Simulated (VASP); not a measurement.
A run of VASP 6.6.1 is set up as follows.

File INCAR:

```
SYSTEM = FePt3
  ALGO = Fast
  EDIFF = 1E-6
  ENCUT = 520
  GGA = PS
  ISIF = 2
  ISMEAR = -1
  ISPIN = 2
  LASPH = .TRUE.
  LCHARG = .TRUE.
  LELF = .TRUE.
  LMAXMIX = 4
  LORBIT = 11
  LREAL = .FALSE.
  LVHAR = .TRUE.
  LWAVE = .FALSE.
  MAGMOM = 4 4 0 0 0 0 0 0
  NBANDS = 52
  NELM = 150
  PREC = Accurate
  SIGMA = 0.05
```

KPOINTS

```
k-points
0
G
  3 6 6
  0 0 0
```

File POSCAR:

```
FePt3
1.0
    7.7280000000      0.0000000000      0.0000000000
    0.0000000000      3.8640000000      0.0000000000
    0.0000000000      0.0000000000      3.8640000000
Fe Pt
2 6
Direct
    0.0000000000      0.0000000000      0.0000000000
    0.5000000000      0.0000000000      0.0000000000
    0.0000000000      0.5000000000      0.5000000000
    0.5000000000      0.5000000000      0.5000000000
    0.2500000000      0.0000000000      0.5000000000
    0.7500000000      0.0000000000      0.5000000000
    0.2500000000      0.5000000000      0.0000000000
    0.7500000000      0.5000000000      0.0000000000
```

Potentials or basis: VASP PAW PBE potentials, release 64 (Fe, Pt).

The run is started by

```console
$ cat potpaw_PBE.64/Fe/POTCAR potpaw_PBE.64/Pt/POTCAR > POTCAR
$ mpirun -np 1 vasp_std > vasp.out
```

(1) Predict the net moment.

(2) What does it give for the band gap on the k mesh?

(3) Predict the pressure.

Answers

(1) 8.97 μB per cell.

(2) none (metal or under the smearing width).

(3) -1.0 GPa.

Caveat: the PAW data sets were made with another functional, which shifts forces and pressure a little.

Timing: the PBEsol single point behind this (8 atoms in its input) needed 7.9 min of wall time on one MPI rank of AMD EPYC 7R13 (Zen 3). The host was shared, so the time is rough.
